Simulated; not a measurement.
Structure: SF6 (Im-3m) from a database structure, at its r2SCAN+rVV10 minimum. The symmetry is Im-3m (No. 229, cubic); a = 5.704 Å in the conventional setting, 13.26 Å³ an atom. S has 6 F at 1.57 Å; F has 1 S at 1.57 Å.

```yaml
crystal:
  lattice:
    - [-2.85215, 2.85215, 2.85215]
    - [2.85215, -2.85215, 2.85215]
    - [2.85215, 2.85215, -2.85215]
  atoms:
    - { symbol: S, position: [0.00000, 0.00000, 0.00000] }
    - { symbol: F, position: [0.72426, 0.72426, 0.00000] }
    - { symbol: F, position: [0.27574, 0.27574, 0.00000] }
    - { symbol: F, position: [0.00000, 0.27574, 0.27574] }
    - { symbol: F, position: [0.00000, 0.72426, 0.72426] }
    - { symbol: F, position: [0.72426, 0.00000, 0.72426] }
    - { symbol: F, position: [0.27574, 0.00000, 0.27574] }
```

The questions ask for values computed with an electronic-structure code on this geometry. (Simulation; spin polarisation is off.)

**Question.** Is there a gap with PBE, and of what kind?

**Answer.** The PBE gap is direct at Γ: 6.42 eV.

**Question.** Estimate the gap with r2SCAN on 6×6×6.

**Answer.** The r2SCAN gap is direct at Γ: 7.34 eV. The gap differs by +0.92 eV from PBE's.

**Question.** What does HSE06 give for the gap (4×4×4 mesh)?

**Answer.** The HSE06 gap is direct at Γ: 9.08 eV. The gap differs by +2.66 eV from PBE's.

**Question.** What does PBE0 give for the gap (4×4×4 mesh)?

**Answer.** PBE0 gives a direct gap of 9.87 eV at Γ. The gap differs by +3.45 eV from PBE's.

**Question.** Roughly how does the cost of the PBE0 run (4×4×4) compare with r2SCAN's (6×6×6)?

**Answer.** About 8 times as much (90 core-seconds against 11 core-seconds, on 4 threads of Arm Neoverse V1, with other jobs on the host).

**Question.** How strongly does the crystal screen a field with clamped ions (r2SCAN)?

**Answer.** The electronic dielectric tensor ε∞ is 1.78 in all directions. Born charges, averaged over directions: S +4.02, F -0.67 e.

The meshes of the hybrids are coarse, so their gaps aren't converged to the digits shown.
